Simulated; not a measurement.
Runs of the program on NiS (Millerite). Symmetry: R3m, No. 160, trigonal system. Conventional cell: a = 9.619 Å, b = 9.619 Å, c = 3.150 Å, α = 90.00°, β = 90.00°, γ = 120.00°. Ni (site symmetry m) has 5 S at 2.26 to 2.38 Å and 2 Ni at 2.53 Å as nearest neighbours. S (site symmetry m) is surrounded by 5 Ni at 2.26 to 2.38 Å.

```csv
task,level,cell,smearing,gap on the mesh (eV),pressure (GPa),moment (μB),relaxed volume (Å³/atom),largest force (eV/Å)
relaxation of cell and atoms,BLYP+D3(BJ),relaxed,fermi-dirac 0.05 eV,-,0.0,0.00,13.76,0.01
relaxation of cell and atoms,BLYP+D4,relaxed,fermi-dirac 0.05 eV,none,0.0,0.00,(b),-
relaxation of cell and atoms,revPBE+D4,relaxed,fermi-dirac 0.05 eV,-,0.0,0.00,(a),-
single point,PBE,as given,gaussian 0.015 eV,none,-1.4,0.00,-,0.10
```

Alike in all rows: potentials or basis built-in PAW; spin collinear, ferromagnetic start; k mesh 9 × 9 × 9; cutoff (eV) 420.

Problem. Estimate the missing entries.

Solution. (a) 13.22; (b) 13.83.

Caveats: the starting moments weren't kept; the plane-wave basis is chosen anew once the cell has moved, so the energies of steps on either side of that aren't comparable (some runs); the PAW data sets come from PBE, with cores solved anew for the run's functional, which leaves a small shift of forces and pressure (some runs); pairwise dispersion overbinds metals, which lowers pressure and volume (some runs).

A gap of «none» marks a metal or a gap under the smearing width.

Wall time of the runs with 6 atoms in the input: PBE single point, 43 s; BLYP+D3(BJ) cell relaxation, 2.7 min; revPBE+D4 cell relaxation, 3.3 min; BLYP+D4 cell relaxation, 3.4 min. They ran on 2 threads of Intel Xeon Platinum 8259CL (Skylake/Cascade Lake). Each time covers all that its run computed. The hosts were shared with other jobs. The program was a development build.
